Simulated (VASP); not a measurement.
# ZrO2 (P2_1/c) in VASP: further runs, part 2 of 2

VASP 6.6.1. The steps go on from the part before.

## (3) Single point, PBE

This run uses another cell than the first one, of 11.99 Å³/atom, 1.016 times its volume.

Contents of INCAR:

```
SYSTEM = ZrO2
  PREC = Accurate
  ENCUT = 520
  EDIFF = 1E-6
  ISMEAR = 0
  SIGMA = 0.1
  LREAL = .False.
  LASPH = .True.
  NELM = 100
  ALGO = Fast
  ISIF = 2
  LWAVE = .False.
  LCHARG = .True.
  GGA = PE
  LELF = .True.
  LVHAR = .True.
  NBANDS = 60
```

Contents of KPOINTS:

```
regular mesh
0
Gamma
  4 4 4
  0 0 0
```

Contents of POSCAR:

```
ZrO2
1.0
    5.1816679608      0.0000000000     -0.0049108631
    0.0000000000      5.2548992562      0.0000000000
   -0.8835687743      0.0000000000      5.2846150638
Zr O
4 8
Direct
    0.7239329540      0.9572003417      0.7904996404
    0.7239329540      0.5427996583      0.2904996404
    0.2760670460      0.4572003417      0.7095003596
    0.2760670460      0.0427996583      0.2095003596
    0.0680793493      0.1673215115      0.8443649181
    0.0680793493      0.3326784885      0.3443649181
    0.5504534411      0.2575175230      0.0222410507
    0.4495465589      0.7575175230      0.4777589493
    0.5504534411      0.2424824770      0.5222410507
    0.4495465589      0.7424824770      0.9777589493
    0.9319206507      0.6673215115      0.6556350819
    0.9319206507      0.8326784885      0.1556350819
```

Potentials or basis: VASP PAW PBE potentials, release 64 (Zr_sv, O).

The run is started by

```bash
$ cat potpaw_PBE.64/Zr_sv/POTCAR potpaw_PBE.64/O/POTCAR > POTCAR
$ mpirun -np 1 vasp_std > vasp.out
```

OUTCAR:

```text
SYSTEM = ZrO2
   PREC = Accurate
   ENCUT = 520
   EDIFF = 1E-6
   ISMEAR = 0
   LREAL = .False.
   LASPH = .True.
   NELM = 100
   ISIF = 2
   GGA = PE

 ion  position               nearest neighbor table
   1  0.724  0.957  0.790-  11 2.06   5 2.08   9 2.17  12 2.17  10 2.19   8 2.27   7 2.28   4 3.36
                             2 3.45   2 3.45   3 3.48   3 3.48   4 3.52   4 3.59
   2  0.724  0.543  0.290-  12 2.06   6 2.08   7 2.17  11 2.17   8 2.19  10 2.27   9 2.28   3 3.36
                             1 3.45   1 3.45   4 3.48   4 3.48   3 3.52   3 3.59
   3  0.276  0.457  0.710-   5 2.06  11 2.08  10 2.17   6 2.17   9 2.19   7 2.27   8 2.28   2 3.36
                             4 3.45   4 3.45   1 3.48   1 3.48   2 3.52   2 3.59
[... 1756 lines left out ...]
  volume of cell :      143.87
      direct lattice vectors                 reciprocal lattice vectors
     5.181667961  0.000000000 -0.004910863     0.193018636  0.000000000  0.032272027
     0.000000000  5.254899256  0.000000000     0.000000000  0.190298605  0.000000000
    -0.883568774  0.000000000  5.284615064     0.000179367  0.000000000  0.189258531

 POSITION                                       TOTAL-FORCE (eV/Angst)
 -----------------------------------------------------------------------------------
      3.05272      5.02999      4.17393        -0.014347     -0.024818     -0.009283
      3.49450      2.85236      1.53162        -0.014347      0.024818     -0.009283
      0.80360      2.40254      3.74808         0.014347     -0.024818      0.009283
      1.24538      0.22491      1.10577         0.014347      0.024818      0.009283
     -0.39329      0.87926      4.46181         0.018151      0.013052      0.013418
      0.04849      1.74819      1.81950         0.018151     -0.013052      0.013418
      2.83262      1.35323      0.11483        -0.025969     -0.006606      0.005730
      1.90727      3.98068      2.52256         0.025969     -0.006606     -0.005730
      2.39083      1.27422      2.75714        -0.025969      0.006606      0.005730
      1.46548      3.90167      5.16487         0.025969      0.006606     -0.005730
      4.24960      3.50671      3.46020        -0.018151      0.013052     -0.013418
      4.69139      4.37564      0.81789        -0.018151     -0.013052     -0.013418
 -----------------------------------------------------------------------------------
    total drift:                                0.000000      0.000000     -0.000000

  FREE ENERGIE OF THE ION-ELECTRON SYSTEM (eV)
  ---------------------------------------------------
  free  energy   TOTEN  =      -115.1181334905 eV

  energy  without entropy=     -115.1181334905  energy(sigma->0) =     -115.11813349
```

Wall time 12 min (1 thread of Intel Xeon Platinum 8375C at 2.90GHz (Ice Lake), shared host); peak memory 0.36 GiB.

What came out:

* Free energy: -115.1181 eV
* Pressure: 0.3 GPa
* Largest force: 0.030 eV/Å
* Band gap on the k mesh: 3.60 eV, indirect (least direct gap 3.67 eV)

Forces in eV/Å, atoms in the order of the input:
```
Zr  -0.014 -0.025 -0.009
Zr  -0.014  0.025 -0.009
Zr   0.014 -0.025  0.009
Zr   0.014  0.025  0.009
O    0.018  0.013  0.013
O    0.018 -0.013  0.013
O   -0.026 -0.007  0.006
O    0.026 -0.007 -0.006
O   -0.026  0.007  0.006
O    0.026  0.007 -0.006
O   -0.018  0.013 -0.013
O   -0.018 -0.013 -0.013
```

Stress tensor (GPa, compression positive):
```
 0.32  0.00 -0.07
 0.00  0.13  0.00
-0.07  0.00  0.47
```

## (4) How close it comes

Step 2. Against the measured direct gap of ZrO2, 5.83 eV (direct; quoted in “The Role of Oxygen Vacancies in Phase Transition and the Optical Absorption Properties within Nanocrystalline ZrO2”, 2024, pmc:11173411), the calculated 3.72 eV is off by -2.11 eV. Spin-orbit coupling on Zr is left out. The value is that of PBE on a finite k mesh, which can miss the band edges, without temperature or zero-point motion. Semilocal functionals fall short of measured gaps as a rule. The cell is a database's relaxed one, not the measured one, which moves gaps too.

Step 3. Measured direct gap of ZrO2: 5.83 eV (direct; quoted in “The Role of Oxygen Vacancies in Phase Transition and the Optical Absorption Properties within Nanocrystalline ZrO2”, 2024, pmc:11173411). This calculation gives 3.67 eV (-2.16 eV). Spin-orbit coupling on Zr is left out. The value is that of PBE on a finite k mesh, which can miss the band edges, without temperature or zero-point motion. Semilocal functionals fall short of measured gaps as a rule. The cell is a database's relaxed one, not the measured one, which moves gaps too.
